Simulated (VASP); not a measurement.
Here is a VASP 6.6.1 calculation.

INCAR

```
PREC = Accurate ; ENCUT = 520
EDIFF = 1E-6 ; ISMEAR = 1
SIGMA = 0.00429 ; LREAL = F
LASPH = T ; NELM = 150
ALGO = Normal ; ISIF = 2
LWAVE = F ; LCHARG = T
LNONCOLLINEAR = T ; MAGMOM = 0 0 0 0 0 0 0 0 0 0 0 0
LORBIT = 11 ; LSORBIT = T
GGA_COMPAT = F ; LORBMOM = T
GGA = PS ; LVHAR = T
NBANDS = 50
```

File KPOINTS:

```
Automatic mesh
0
Gamma
  5 5 3
```

Contents of POSCAR:

```
GaSb
1.0
    4.3205190200      0.0000000000      0.0000000000
   -2.1602595100      3.7416792300      0.0000000000
    0.0000000000      0.0000000000      7.1329654700
Ga Sb
2 2
Direct
    0.6666666667      0.3333333333      0.5006830800
    0.3333333333      0.6666666667      0.0006831000
    0.6666666667      0.3333333333      0.8742169200
    0.3333333333      0.6666666667      0.3742169200
```

Potentials or basis: VASP PAW PBE potentials, release 64 (Ga_d, Sb).

The run is started by

```bash
$ cat potpaw_PBE.64/Ga_d/POTCAR potpaw_PBE.64/Sb/POTCAR > POTCAR
$ mpirun -np 1 vasp_ncl > vasp.out
```

Question: What does it give for the net moment?

Answer: 0.00 μB per cell.

Question: Estimate the pressure.

Answer: -0.2 GPa.

Question: Predict the largest force.

Answer: 0.033 eV/Å.

Moments on the atoms (μB; x, y, z):
```
Ga  0.00 0.00 0.00
Ga  0.00 0.00 0.00
Sb  0.00 0.00 0.00
Sb  0.00 0.00 0.00
```

Caveat: the PAW data sets were made with another functional, which shifts forces and pressure a little.

The PBEsol single point with spin-orbit coupling behind this (4 atoms in its input) took 98 s (wall time) on one MPI rank of AMD EPYC 9R45 (Zen 5). The host was shared with other jobs, which can slow a run.
